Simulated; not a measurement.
input.yaml

```yaml
crystal:
  lattice:
    - [1.8235109945, 1.0528045635, 7.644512]
    - [-1.8235109945, 1.0528045635, 7.644512]
    - [0.0, -2.105609127, 7.644512]
  atoms:
    - { symbol: Rb, position: [0.0, 0.0, 0.0] }
    - { symbol: Sc, position: [0.5, 0.5, 0.5] }
    - { symbol: S, position: [0.2299826345, 0.2299826345, 0.2299826345] }
    - { symbol: S, position: [0.7700173655, 0.7700173655, 0.7700173655] }
basis:
  ecutwfc: 420
kpoints:
  mp_grid: { grid: [9, 9, 9] }
hamiltonian:
  xc: pbesol
scf:
  occupations: { method: gaussian, width: 0.02 }
output:
  forces: true
  stress: true
  eigenvalues: true
```

Run as
```bash
dft run input.yaml --threads 1 --pin off --max-ram 1331MiB --backend cpu --events-out ev --progress --plain --runs-dir out
```

Method: DFT PBEsol, scalar-relativistic, plane waves, PAW.

Part of what the program printed, abridged:

```
Pseudopotentials: kind: paw
Pseudopotential: Rb, paw, valence charge 9, recommended cutoff 420 eV (normal)
Pseudopotential: Sc, paw, valence charge 11, recommended cutoff 420 eV (normal)
Pseudopotential: S, paw, valence charge 6, recommended cutoff 420 eV (normal)
Functional definition: PBEsol
Crystal: 4 atoms, lattice volume = 88.056 Å³
Basis set: ecut = 420 eV, 1693 PW (Γ), FFT grids on a1−a3, a2−a3, a3, exchange–correlation on 50×50×108 points (8 copies of the dense FFT grid, shifted against one another)
Bands: 20, of which v1, the nominal top of the filled ones, is band 16 counted from 1 (15 counted from 0)
Symmetry: 12 space group operations
Space group: R-3m (ITA 166), of the structure as read, at distance tolerance 4.4e-5 Å
k-points: 85 of 729
Initial density: superposition of atomic densities (neutral atoms: chi_scale 0, normalization atom), corrected by the library's trained network
Initial wavefunctions: pseudopotential atomic-orbital guess
Functional: x = pbesol(κ = 0.804, μ = 0.12345679), c = pbesol(β = 0.046)
SCF iter   1: F=—  HF=-7105.134121 eV  |F-HF|=—  |Δ(HF+E_count)|=         —  Δρ=4.47e-3  dr2=2.95e-2  ethr=1.77e-3  ⟨swp⟩=6.4  Hψ=9397  notcnv=0
SCF iter   2: F=—  HF=-7105.126913 eV  |F-HF|=—  |Δ(HF+E_count)|=   7.21e-3  Δρ=1.90e-3  dr2=3.78e-3  ethr=9.22e-5  ⟨swp⟩=2.1  Hψ=3172  notcnv=0
SCF iter   3: F=—  HF=-7105.126166 eV  |F-HF|=—  |Δ(HF+E_count)|=   7.46e-4  Δρ=7.12e-4  dr2=5.81e-4  ethr=1.18e-5  ⟨swp⟩=2.1  Hψ=3303  notcnv=0
SCF iter   4: F=—  HF=-7105.126139 eV  |F-HF|=—  |Δ(HF+E_count)|=   2.74e-5  Δρ=2.16e-4  dr2=3.41e-5  ethr=1.82e-6  ⟨swp⟩=2.0  Hψ=2261  notcnv=0
SCF iter   5: F=—  HF=-7105.126154 eV  |F-HF|=—  |Δ(HF+E_count)|=   1.49e-5  Δρ=3.02e-5  dr2=9.86e-7  ethr=1.07e-7  ⟨swp⟩=2.3  Hψ=2566  notcnv=0
SCF iter   6: F=-7105.126155 eV  HF=-7105.126155 eV  |F-HF|=1.44e-9  |Δ(HF+E_count)|=   1.34e-6  Δρ=7.66e-6  dr2=6.97e-8  ethr=3.13e-10  ⟨swp⟩=7.0  Hψ=9022  notcnv=0
SCF 1 converged in 6 iterations: F = -7105.126155 eV  dr2 = 6.97e-8
SCF converged after 6 iterations
Free energy (F): -7105.126155 eV
Harris-Foulkes:  -7105.126155 eV  (|F-HF|=1.44e-9)
Internal energy: -7105.126155 eV  (E = F + TS)
E sigma→0 (E₀):  -7105.126155 eV
Fermi energy:    8.234314 eV
--- Per-component energies (eV) ---
  E_band       = -208.823450
  E_kinetic    = 673.861548
  E_local      = -1703.578044  (includes V_loc(G=0)·N_el)
  E_nonlocal   = 313.063650
  E_hartree    = 558.069844
  E_xc         = -429.510247
  E_vxc        = -445.770516  (∫ρ·V_xc dr)
  E_paw        = -4668.797406  (= ΣΔE_a)
  E_vpaw       = -162.545307  (= ΣTr[D̂ρ^β])
  E_aug_tail   = 0.000013  (compensation charges beyond the density's cutoff)
  E_ewald      = -1848.612106
  E_core_change = 0.376594  (= ΣΔE_core)
  E_smearing   =  0.000000  (= −TS)
--- Forces (eV/Å), atoms counted from 1 ---
  atom   1  Rb     0.00000000     0.00000000     0.00000000
  atom   2  Sc     0.00000000     0.00000000     0.00000000
  atom   3  S      0.00000000     0.00000000    -0.12754245
  atom   4  S      0.00000000     0.00000000     0.12754245
--- Stress (GPa, compression-positive) ---
        5.065036       0.000000       0.000000
        0.000000       5.065036       0.000000
        0.000000       0.000000       0.010759
  P = ⅓ Tr σ = 3.3803 GPa (33.803 kbar)
--- Band table (eV; the first three rows and the last of 85) ---
  k-point 0: bands = ["-41.0690", "-19.8125", "-19.7437", "-19.7437", "-19.0972", "-4.8286", "-4.6494", "-2.6971", "-2.6971", "-2.3203", "3.5913", "5.8053", "5.8053", "6.8437", "7.6070", "7.6070", "9.5984", "10.0045", "10.0045", "11.1659"]
  k-point 1: bands = ["-41.0677", "-19.8089", "-19.7603", "-19.7473", "-19.0785", "-4.7570", "-4.5614", "-2.8480", "-2.7328", "-2.3625", "3.7785", "5.5015", "5.8313", "6.8046", "6.9395", "7.3647", "9.7745", "10.0849", "10.2616", "11.4113"]
  k-point 2: bands = ["-41.0643", "-19.8035", "-19.7983", "-19.7564", "-19.0306", "-4.5442", "-4.3818", "-3.1580", "-2.8215", "-2.4720", "4.1978", "4.9518", "5.6157", "5.8820", "6.7178", "6.9201", "9.6317", "10.6294", "10.6914", "11.4385"]
  k-point 84: bands = ["-41.0677", "-19.8093", "-19.7603", "-19.7473", "-19.0779", "-5.1086", "-3.9560", "-2.8131", "-2.7329", "-2.7254", "4.2848", "5.2039", "5.8554", "6.4000", "6.8987", "7.3087", "9.9075", "10.2612", "10.5907", "11.1678"]
```

The calculation finished and met its thresholds.

Time and hardware: the PBEsol single point behind this (4 atoms in its input) took 3.2 s of wall time on one thread (processor not recorded). The program was a development build.
